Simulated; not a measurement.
# MgTe (Fm-3m): notebook

One crystal, MgTe, is run at these levels: r2SCAN, LDA; tasks: band structure, single point, equation of state.

Everything below comes from runs of the program. Logs are shortened: lines on timing, memory, paths and dates and some standing lists are left out, and cuts for length are marked.

### 1 Starting point

The structure is cubic, space group Fm-3m (No. 225). Conventional cell: a = 5.945 Å, b = 5.945 Å, c = 5.945 Å, α = 90.00°, β = 90.00°, γ = 90.00°. Te (site symmetry m-3m) has 6 Mg at 2.97 Å as nearest neighbours. Mg (site symmetry m-3m) is surrounded by 6 Te at 2.97 Å.

The cell comes from a database or a generator and needn't be the stable form of this composition.

### 2 Band structure, r2SCAN

The input, input.yaml:

```yaml
crystal:
  lattice:
    - [0.0, 2.97239522, 2.97239522]
    - [2.97239522, 0.0, 2.97239522]
    - [2.97239522, 2.97239522, 0.0]
  atoms:
    - { symbol: Te, position: [0.5, 0.5, 0.5] }
    - { symbol: Mg, position: [0.0, 0.0, 0.0] }
hamiltonian:
  xc: r2scan
  pseudopotentials: { kind: paw }
kpoints:
  mp_grid: { grid: [8, 8, 8] }
  band_path:
    path:
      - [[0.0, 0.0, 0.0], [0.5, 0.0, 0.5], [0.5, 0.25, 0.75], [0.375, 0.375, 0.75], [0.0, 0.0, 0.0], [0.5, 0.5, 0.5], [0.625, 0.25, 0.625], [0.5, 0.25, 0.75], [0.5, 0.5, 0.5], [0.375, 0.375, 0.75]]
      - [[0.625, 0.25, 0.625], [0.5, 0.0, 0.5]]
    npoints: 14
scf:
  occupations: { method: fermi_dirac, width: 0.05 }
  n_extra_bands: 6
output:
  forces: true
  stress: true
  eigenvalues: true
  fatbands: true
  write_density: true
  write_potential: true
  elf: true
  volumetric_format: npy
```

Potentials or basis: built-in PAW.

On the command line:

```console
$ dft run input.yaml --threads 2 --pin off --max-ram 5632MiB --backend cpu --events-out ev --progress --plain --runs-dir out
```

Output:

```text
Warning: RAYON_NUM_THREADS=2 ignored (pool sized by the plan → 2); use --threads N
scf.n_extra_bands = 6 over 13 filled bands (N_el = 26.0): the run solves 19 bands
Engine: dft, x86_64-unknown-linux-gnu
Pseudopotentials: kind: paw
Pseudopotential: Te, paw, valence charge 16, recommended cutoff 500 eV (meta_gga), Te.paw
Pseudopotential: Mg, paw, valence charge 10, recommended cutoff 500 eV (meta_gga), Mg.paw
Functional definition: r2SCAN
  parameter k0 = 0.174
  parameter k1 = 0.065
  parameter a1 = 4.9479
  exchange = r2scan_x(k0 = k0, k1 = k1, a1 = a1)
  correlation = r2scan_c
Crystal: 2 atoms, lattice volume = 52.523 Å³
Basis set: ecut = 500 eV, 1363 PW (Γ), exchange–correlation on 128×128×128 points (64 copies of the dense FFT grid, shifted against one another)
Bands: 19, of which v1, the nominal top of the filled ones, is band 13 counted from 1 (12 counted from 0)
Symmetry: 48 space group operations
Space group: Fm-3m (ITA 225), of the structure as read, at distance tolerance 3.7e-5 Å
k-points: 29 of 512
Non-local potential: Te, projectors of the file, l = 0: 2, l = 1: 2, l = 2: 2, l = 3: 2
Non-local potential: Mg, projectors of the file, l = 0: 3, l = 1: 2, l = 2: 1
PAW form: soft (Blöchl's): semilocal exchange-correlation on the pseudo side does not see the compensation charge
PAW frozen core: Te, regenerated for the run's functional (the file was generated under x = pbe(κ = 0.804, μ = 0.2195149727645171), c = pbe(β = 0.06672455060314922))
PAW frozen core: Mg, regenerated for the run's functional (the file was generated under x = pbe(κ = 0.804, μ = 0.2195149727645171), c = pbe(β = 0.06672455060314922))
PAW one-centre angular grid: Te, 590 points (default); XC on 160 Gauss nodes
PAW one-centre angular grid: Mg, 302 points (default); XC on 224 Gauss nodes
Initial density: superposition of atomic densities (neutral atoms: chi_scale 0, normalization atom), corrected by the library's trained network
Initial wavefunctions: pseudopotential atomic-orbital guess
Functional: x = r2scan, c = r2scan; τ floored in thin density (d = 2e-4 eV/Å³)
SCF iter   1: F=—  HF=-8923.172292 eV  |F-HF|=—  |Δ(HF+E_count)|=         —  Δρ=5.31e-3  dr2=6.70e-3  dr2_τ=1.69e-3  ethr=1.77e-3  ⟨swp⟩=6.0  Hψ=3096  notcnv=0  defer=6
preconditioner: auto → none  [insulator: Δε(μ)=0.921 eV  Ē_g=11.688 eV  σ=0.050 eV  W_gap=1.00  n_scr=14 (ndim 8)  ℏωp=14.5 eV  f_vac=0.000  D(μ)=0.00/eV (n_scr^D=0)  ε∞_Penn≈2.5]
SCF iter   2: F=—  HF=-8923.207130 eV  |F-HF|=—  |Δ(HF+E_count)|=   3.48e-2  Δρ=2.12e-3  dr2=2.40e-3  dr2_τ=3.55e-5  ethr=2.58e-5  ⟨swp⟩=2.0  Hψ=1290  notcnv=0  defer=44
SCF iter   3: F=—  HF=-8923.207714 eV  |F-HF|=—  |Δ(HF+E_count)|=   5.84e-4  Δρ=5.76e-4  dr2=2.06e-4  dr2_τ=5.80e-6  ethr=9.22e-6  ⟨swp⟩=2.0  Hψ=706  notcnv=0  defer=44
SCF iter   4: F=—  HF=-8923.207668 eV  |F-HF|=—  |Δ(HF+E_count)|=   4.59e-5  Δρ=1.81e-4  dr2=8.30e-6  dr2_τ=4.05e-7  ethr=7.91e-7  ⟨swp⟩=2.0  Hψ=766  notcnv=0  defer=44
SCF iter   5: F=—  HF=-8923.207673 eV  |F-HF|=—  |Δ(HF+E_count)|=   5.52e-6  Δρ=3.39e-5  dr2=4.63e-7  dr2_τ=9.08e-9  ethr=3.19e-8  ⟨swp⟩=2.0  Hψ=884  notcnv=0  defer=44
SCF iter   6: F=-8923.207673 eV  HF=-8923.207673 eV  |F-HF|=4.73e-9  |Δ(HF+E_count)|=   2.01e-7  Δρ=4.21e-6  dr2=1.69e-8  dr2_τ=1.31e-10  ethr=3.85e-10  ⟨swp⟩=13.6  Hψ=4174  notcnv=0
SCF 1 converged in 6 iterations: F = -8923.207673 eV  dr2 = 1.69e-8
NSCF: frozen V_eff on 142 k-points
SCF converged after 6 iterations
Free energy (F): -8923.207673 eV
Harris-Foulkes:  -8923.207673 eV  (|F-HF|=4.73e-9)
Internal energy: -8923.207672 eV  (E = F + TS)
E sigma→0 (E₀):  -8923.207673 eV
Entropy (-TS):   -0.000001 eV (-0.001 meV/atom)
Fermi energy:    8.034497 eV
--- Per-component energies (eV) ---
  E_band       = -626.949040
  E_kinetic    = 256.836059
  E_local      = -2790.160897  (includes V_loc(G=0)·N_el)
  E_nonlocal   = -214.151201
  E_hartree    = 1350.318696
  E_xc         = -143.044454
  E_vxc        = -151.734988  (∫ρ·V_xc dr)
  E_paw        = -4984.136707  (= ΣΔE_a)
  E_vpaw       = -437.598720  (= ΣTr[D̂ρ^β])
  E_aug_tail   = -0.000036  (compensation charges beyond the density's cutoff)
  E_vtau       = 9.225454  (kinetic-family band-sum trace: ∫τ·v_τ [+ j·A + Jᵃ·Aᵃ] dr)
  E_ewald      = -2399.127781
  E_core_change = 0.258647  (= ΣΔE_core)
  E_smearing   = -0.000001  (= −TS)
  E_closure    = -0.000000  (closes the sum)
  Σ components = -8923.207673   (vs F -8923.207673, Δ=0.00e0)
--- Forces (eV/Å), atoms counted from 1 ---
  atom   1  Te     0.00000000    -0.00000000     0.00000000
  atom   2  Mg    -0.00000000     0.00000000    -0.00000000
  max |Σ_I F_I| component: 3.11e-29 eV/Å
--- Stress (GPa, compression-positive) ---
        0.110417      -0.000000       0.000000
       -0.000000       0.110417       0.000000
        0.000000      -0.000000       0.110417
  P = ⅓ Tr σ = 0.1104 GPa (1.104 kbar)
--- Band table (eV; the first three rows and the last of 29) ---
  k-point 0: bands = ["-71.5658", "-36.6620", "-36.6620", "-36.6620", "-28.9214", "-28.9214", "-28.9056", "-28.9056", "-28.9056", "-4.2979", "7.5028", "7.5028", "7.5028", "10.5936", "14.0373", "14.0373", "14.0373", "16.2603", "16.2603"]
  k-point 1: bands = ["-71.5658", "-36.6621", "-36.6620", "-36.6620", "-28.9213", "-28.9213", "-28.9055", "-28.9054", "-28.9054", "-4.1618", "6.3619", "7.4072", "7.4072", "11.3896", "13.9184", "14.2130", "14.2130", "15.0780", "15.0780"]
  k-point 2: bands = ["-71.5658", "-36.6625", "-36.6621", "-36.6621", "-28.9211", "-28.9211", "-28.9052", "-28.9047", "-28.9047", "-3.7912", "4.5819", "7.2020", "7.2020", "11.6522", "13.4191", "13.4191", "14.7860", "15.8046", "15.8447"]
  k-point 28: bands = ["-71.5658", "-36.6626", "-36.6626", "-36.6625", "-28.9219", "-28.9202", "-28.9044", "-28.9044", "-28.9022", "-2.6978", "4.2163", "4.2163", "4.8041", "11.2672", "13.4310", "14.5159", "14.5159", "19.4483", "19.4483"]
```

bands.tsv:

```text
# k_distance	band_0	band_1	band_2	band_3	band_4	band_5	band_6	band_7	band_8	band_9	band_10	band_11	band_12	band_13	band_14	band_15	band_16	band_17	band_18
# fermi_ev = 8.034497
# lock_threshold_ev = 1e-12
[... 157 lines left out ...]
6.731214	-79.600257	-44.697390	-44.696889	-44.696883	-36.957015	-36.954370	-36.941067	-36.936743	-36.936738	-10.770730	-4.694023	-2.458860	-2.387366	0.523614	3.085707	10.031685	10.439155	11.163510	11.360217
6.757906	-79.600256	-44.697393	-44.696884	-44.696883	-36.957026	-36.954363	-36.941088	-36.936730	-36.936728	-10.771441	-4.701163	-2.411584	-2.393372	0.481602	3.050334	10.295450	10.479145	10.884952	11.432565
6.784597	-79.600258	-44.697393	-44.696884	-44.696884	-36.957030	-36.954363	-36.941096	-36.936726	-36.936726	-10.771684	-4.703544	-2.395376	-2.395376	0.467104	3.038569	10.492665	10.492665	10.682762	11.457612
```

Run time: 9.8 s. Hardware: 2 threads of Intel Xeon Platinum 8375C at 2.90GHz (Ice Lake), shared host; peak memory 0.53 GiB.

What came out:

```yaml
Free_energy: -8923.2077 eV
Pressure: 0.1 GPa
Band_gap_on_the_k_mesh: 1.00 eV, indirect (least direct gap 2.86 eV)
Band_gap_along_the_path: 1.00 eV, indirect (least direct gap 2.86 eV)
```

Levels at the corners of the path, in eV from the valence-band top:
| point | band 10 | band 11 | band 12 | band 13 | band 14 | band 15 | band 16 | band 17 |
| --- | --- | --- | --- | --- | --- | --- | --- | --- |
| Γ | -11.80 | 0.00 | 0.00 | 0.00 | 3.09 | 6.53 | 6.53 | 6.53 |
| X | -10.24 | -4.17 | -1.87 | -1.87 | 1.00 | 3.57 | 11.02 | 11.02 |
| W | -10.20 | -3.29 | -3.29 | -2.70 | 3.76 | 5.93 | 7.01 | 7.01 |
| K | -10.25 | -3.71 | -3.39 | -1.49 | 2.27 | 5.77 | 7.76 | 9.38 |
| Γ | -11.80 | 0.00 | 0.00 | 0.00 | 3.09 | 6.53 | 6.53 | 6.53 |
| L | -10.61 | -4.90 | -0.55 | -0.55 | 3.82 | 4.96 | 4.96 | 6.95 |
| U | -10.25 | -3.71 | -3.39 | -1.49 | 2.27 | 5.77 | 7.76 | 9.38 |
| W | -10.20 | -3.29 | -3.29 | -2.70 | 3.76 | 5.93 | 7.01 | 7.01 |
| L | -10.61 | -4.90 | -0.55 | -0.55 | 3.82 | 4.96 | 4.96 | 6.95 |
| K | -10.25 | -3.71 | -3.39 | -1.49 | 2.27 | 5.77 | 7.76 | 9.38 |
| U | -10.25 | -3.71 | -3.39 | -1.49 | 2.27 | 5.77 | 7.76 | 9.38 |
| X | -10.24 | -4.17 | -1.87 | -1.87 | 1.00 | 3.57 | 11.02 | 11.02 |

Caveat: spin-orbit coupling is left out, which moves the levels of the heavy elements; the PAW data sets come from PBE, with cores solved anew for the run's functional, which leaves a small shift of forces and pressure. r2SCAN opens gaps a little over a GGA but as a rule still falls short of measured ones.

### 3 Single point, LDA, 24.69 Å³/atom (volume scaled by 0.94)

The input, input.yaml:

```yaml
crystal:
  lattice:
    - [0.0, 2.9117170671, 2.9117170671]
    - [2.9117170671, 0.0, 2.9117170671]
    - [2.9117170671, 2.9117170671, 0.0]
  atoms:
    - { symbol: Te, position: [0.5, 0.5, 0.5] }
    - { symbol: Mg, position: [0.0, 0.0, 0.0] }
hamiltonian:
  xc: lda
  pseudopotentials: { kind: paw }
kpoints:
  mp_grid: { grid: [8, 8, 8] }
scf:
  occupations: { method: fermi_dirac, width: 0.05 }
output:
  forces: true
  stress: true
  eigenvalues: true
  write_density: true
  write_potential: true
  elf: true
  volumetric_format: npy
```

Potentials or basis: built-in PAW.

On the command line:

```console
$ dft run input.yaml --threads 2 --pin off --max-ram 5632MiB --backend cpu --events-out ev --progress --plain --runs-dir out
```

Wall time 1.5 s (2 threads of Intel Xeon Platinum 8375C at 2.90GHz (Ice Lake), shared host); peak memory 0.38 GiB.

Results (log left out):

| Property | Result |
| --- | --- |
| Free energy | -8730.4971 eV |
| Pressure | 0.6 GPa |
| Band gap on the k mesh | 0.40 eV, indirect (least direct gap 2.37 eV) |

Caveat: spin-orbit coupling is left out, which moves the levels of the heavy elements; the PAW data sets come from PBE, with cores solved anew for the run's functional, which leaves a small shift of forces and pressure.

### 4 Single point, LDA, 25.21 Å³/atom (volume scaled by 0.96)

The input, input.yaml:

```yaml
crystal:
  lattice:
    - [0.0, 2.9322227925, 2.9322227925]
    - [2.9322227925, 0.0, 2.9322227925]
    - [2.9322227925, 2.9322227925, 0.0]
  atoms:
    - { symbol: Te, position: [0.5, 0.5, 0.5] }
    - { symbol: Mg, position: [0.0, 0.0, 0.0] }
hamiltonian:
  xc: lda
  pseudopotentials: { kind: paw }
kpoints:
  mp_grid: { grid: [8, 8, 8] }
scf:
  occupations: { method: fermi_dirac, width: 0.05 }
output:
  forces: true
  stress: true
  eigenvalues: true
```

On the command line:

```console
$ dft run input.yaml --threads 2 --pin off --max-ram 5632MiB --backend cpu --events-out ev --progress --plain --runs-dir out
```

Wall time 1.1 s (2 threads of Intel Xeon Platinum 8375C at 2.90GHz (Ice Lake), shared host); peak memory 0.37 GiB.

It converged, with:

```yaml
Free_energy: -8730.4974 eV
Pressure: -0.5 GPa
Band_gap_on_the_k_mesh: 0.38 eV, indirect (least direct gap 2.27 eV)
```

Caveat: spin-orbit coupling is left out, which moves the levels of the heavy elements; the PAW data sets come from PBE, with cores solved anew for the run's functional, which leaves a small shift of forces and pressure.

### 5 Single point, LDA, 25.74 Å³/atom (volume scaled by 0.98)

Edit input.yaml of step 4 so:

```diff
@@ -2,5 +2,5 @@
   lattice:
-    - [0.0, 2.9322227925, 2.9322227925]
-    - [2.9322227925, 0.0, 2.9322227925]
-    - [2.9322227925, 2.9322227925, 0.0]
+    - [0.0, 2.9524456577, 2.9524456577]
+    - [2.9524456577, 0.0, 2.9524456577]
+    - [2.9524456577, 2.9524456577, 0.0]
   atoms:
```

On the command line:

```console
$ dft run input.yaml --threads 2 --pin off --max-ram 5632MiB --backend cpu --events-out ev --progress --plain --runs-dir out
```

It took 1.3 s on 2 threads of Intel Xeon Platinum 8375C at 2.90GHz (Ice Lake), shared host; peak memory 0.37 GiB.

It converged, with:

```yaml
Free_energy: -8730.4909 eV
Pressure: -1.5 GPa
Band_gap_on_the_k_mesh: 0.37 eV, indirect (least direct gap 2.13 eV)
```

Caveat: spin-orbit coupling is left out, which moves the levels of the heavy elements; the PAW data sets come from PBE, with cores solved anew for the run's functional, which leaves a small shift of forces and pressure.

### 6 Single point, LDA, 26.26 Å³/atom

Edit input.yaml of step 5 so:

```diff
@@ -2,5 +2,5 @@
   lattice:
-    - [0.0, 2.9524456577, 2.9524456577]
-    - [2.9524456577, 0.0, 2.9524456577]
-    - [2.9524456577, 2.9524456577, 0.0]
+    - [0.0, 2.97239522, 2.97239522]
+    - [2.97239522, 0.0, 2.97239522]
+    - [2.97239522, 2.97239522, 0.0]
   atoms:
@@ -19 +19,5 @@
   eigenvalues: true
+  write_density: true
+  write_potential: true
+  elf: true
+  volumetric_format: npy
```

Potentials or basis: built-in PAW.

On the command line:

```console
$ dft run input.yaml --threads 2 --pin off --max-ram 5632MiB --backend cpu --events-out ev --progress --plain --runs-dir out
```

Wall time 1.5 s (2 threads of Intel Xeon Platinum 8375C at 2.90GHz (Ice Lake), shared host); peak memory 0.37 GiB.

It converged, with:

```yaml
Free_energy: -8730.4780 eV
Pressure: -2.4 GPa
Band_gap_on_the_k_mesh: 0.36 eV, indirect (least direct gap 2.01 eV)
```

Caveat: spin-orbit coupling is left out, which moves the levels of the heavy elements; the PAW data sets come from PBE, with cores solved anew for the run's functional, which leaves a small shift of forces and pressure.

### 7 Single point, LDA, 26.79 Å³/atom (volume scaled by 1.02)

The input, input.yaml:

```yaml
crystal:
  lattice:
    - [0.0, 2.9920805302, 2.9920805302]
    - [2.9920805302, 0.0, 2.9920805302]
    - [2.9920805302, 2.9920805302, 0.0]
  atoms:
    - { symbol: Te, position: [0.5, 0.5, 0.5] }
    - { symbol: Mg, position: [0.0, 0.0, 0.0] }
hamiltonian:
  xc: lda
  pseudopotentials: { kind: paw }
kpoints:
  mp_grid: { grid: [8, 8, 8] }
scf:
  occupations: { method: fermi_dirac, width: 0.05 }
output:
  forces: true
  stress: true
  eigenvalues: true
```

On the command line:

```console
$ dft run input.yaml --threads 2 --pin off --max-ram 5632MiB --backend cpu --events-out ev --progress --plain --runs-dir out
```

Wall time 1.1 s (2 threads of Intel Xeon Platinum 8375C at 2.90GHz (Ice Lake), shared host); peak memory 0.36 GiB.

Results (log left out):

* Free energy: -8730.4596 eV
* Pressure: -3.2 GPa
* Band gap on the k mesh: 0.35 eV, indirect (least direct gap 1.88 eV)

Caveat: spin-orbit coupling is left out, which moves the levels of the heavy elements; the PAW data sets come from PBE, with cores solved anew for the run's functional, which leaves a small shift of forces and pressure.

### 8 Single point, LDA, 27.31 Å³/atom (volume scaled by 1.04)

Edit input.yaml of step 7 so:

```diff
@@ -2,5 +2,5 @@
   lattice:
-    - [0.0, 2.9920805302, 2.9920805302]
-    - [2.9920805302, 0.0, 2.9920805302]
-    - [2.9920805302, 2.9920805302, 0.0]
+    - [0.0, 3.011510169, 3.011510169]
+    - [3.011510169, 0.0, 3.011510169]
+    - [3.011510169, 3.011510169, 0.0]
   atoms:
```

On the command line:

```console
$ dft run input.yaml --threads 2 --pin off --max-ram 5632MiB --backend cpu --events-out ev --progress --plain --runs-dir out
```

It took 1.1 s on 2 threads of Intel Xeon Platinum 8375C at 2.90GHz (Ice Lake), shared host; peak memory 0.38 GiB.

Results (log left out):

| Item | Value |
| --- | --- |
| Free energy | -8730.4362 eV |
| Pressure | -3.9 GPa |
| Band gap on the k mesh | 0.34 eV, indirect (least direct gap 1.77 eV) |

Caveat: spin-orbit coupling is left out, which moves the levels of the heavy elements; the PAW data sets come from PBE, with cores solved anew for the run's functional, which leaves a small shift of forces and pressure.

### 9 Single point, LDA, 27.84 Å³/atom (volume scaled by 1.06)

Edit input.yaml of step 8 so:

```diff
@@ -2,5 +2,5 @@
   lattice:
-    - [0.0, 3.011510169, 3.011510169]
-    - [3.011510169, 0.0, 3.011510169]
-    - [3.011510169, 3.011510169, 0.0]
+    - [0.0, 3.0306922796, 3.0306922796]
+    - [3.0306922796, 0.0, 3.0306922796]
+    - [3.0306922796, 3.0306922796, 0.0]
   atoms:
```

Potentials or basis: built-in PAW.

On the command line:

```console
$ dft run input.yaml --threads 2 --pin off --max-ram 5632MiB --backend cpu --events-out ev --progress --plain --runs-dir out
```

Run time: 1.5 s. Hardware: 2 threads of Intel Xeon Platinum 8375C at 2.90GHz (Ice Lake), shared host; peak memory 0.38 GiB.

The run converged. Its results:

```yaml
Free_energy: -8730.4083 eV
Pressure: -4.6 GPa
Band_gap_on_the_k_mesh: 0.33 eV, indirect (least direct gap 1.66 eV)
```

Caveat: spin-orbit coupling is left out, which moves the levels of the heavy elements; the PAW data sets come from PBE, with cores solved anew for the run's functional, which leaves a small shift of forces and pressure.

### 10 Equation of state, LDA

This step only gathers the single runs of the series.

What came out:

* Equilibrium volume: 24.97 Å³/atom
* Bulk modulus: 53 GPa
* Pressure derivative of the bulk modulus: 4.3

Energy against volume, from the lowest point:
| volume (Å³/atom) | energy (meV/atom) |
| --- | --- |
| 24.686 | 0.19 |
| 25.211 | 0.00 |
| 25.736 | 3.29 |
| 26.262 | 9.70 |
| 26.787 | 18.91 |
| 27.312 | 30.62 |
| 27.837 | 44.57 |

Spin-orbit coupling is left out, which matters for the levels of Te.
